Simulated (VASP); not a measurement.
Crystal: GaAs.

```xyz
4
Lattice="3.9936 0.0000 0.0000 -1.9968 3.4586 0.0000 0.0000 0.0000 6.5861" Properties=species:S:1:pos:R:3 pbc="T T T"
As    1.9968    1.1529    5.7564
As    0.0000    2.3057    2.4633
Ga    1.9968    1.1529    3.2929
Ga    0.0000    2.3057    6.5860
```

Measurements of this composition are mostly on another form, of space group No. 216.

| Item | Value |
| --- | --- |
| Program | VASP 6.6.1 |
| Task | relaxation of cell and atoms |
| Functional | RPBE |
| Potentials or basis | VASP PAW PBE potentials, release 64 (As, Ga_d) |
| Cutoff | 600 eV |
| k mesh | 8 × 8 × 4 |
| Occupations | fermi-dirac, width 0.05 eV |
| Spin | no spin polarisation |

At the start: pressure 4.8 GPa; volume 22.74 Å³/atom.

Task: How do energy, volume and symmetry change on relaxing?

Result: Over 8 steps the energy falls by 24.6 meV/atom and the volume is 24.49 Å³/atom (+7.7 %); space group P6_3mc (No. 186, to 0.05 Å).

Step by step:
| step | energy change (eV) | largest force (eV/Å) | pressure (GPa) | volume (Å³) |
| --- | --- | --- | --- | --- |
| 1 | 0.0000 | 0.0173 | 4.82 | 90.97 |
| 2 | -0.0898 | 0.0254 | -1.14 | 100.27 |
| 3 | -0.0982 | 0.0176 | 0.00 | 97.99 |
| 4 | -0.0982 | 0.0173 | 0.19 | 97.84 |
| 5 | -0.0982 | 0.0005 | 0.10 | 97.86 |
| 6 | -0.0982 | 0.0001 | 0.09 | 97.87 |
| 7 | -0.0983 | 0.0063 | -0.06 | 97.97 |
| 8 | -0.0983 | 0.0034 | 0.05 | 97.95 |

Final structure:
```
As Ga
1.0
     4.09427    0.00000    0.00000
    -2.04714    3.54574    0.00000
     0.00000    0.00000    6.74710
As Ga
2 2
Direct
  0.66667 0.33333 0.87405
  0.33333 0.66667 0.37405
  0.66667 0.33333 0.49995
  0.33333 0.66667 0.99995
```

Caveat: the PAW data sets were made with another functional, which shifts forces and pressure a little.

The RPBE cell relaxation behind this (4 atoms in its input) took 3.9 min on one MPI rank of Intel Xeon Platinum 8559C (Emerald Rapids). Launch command: `mpirun -np 1 vasp_std > vasp.out`. The host was shared with other jobs, which can slow a run.
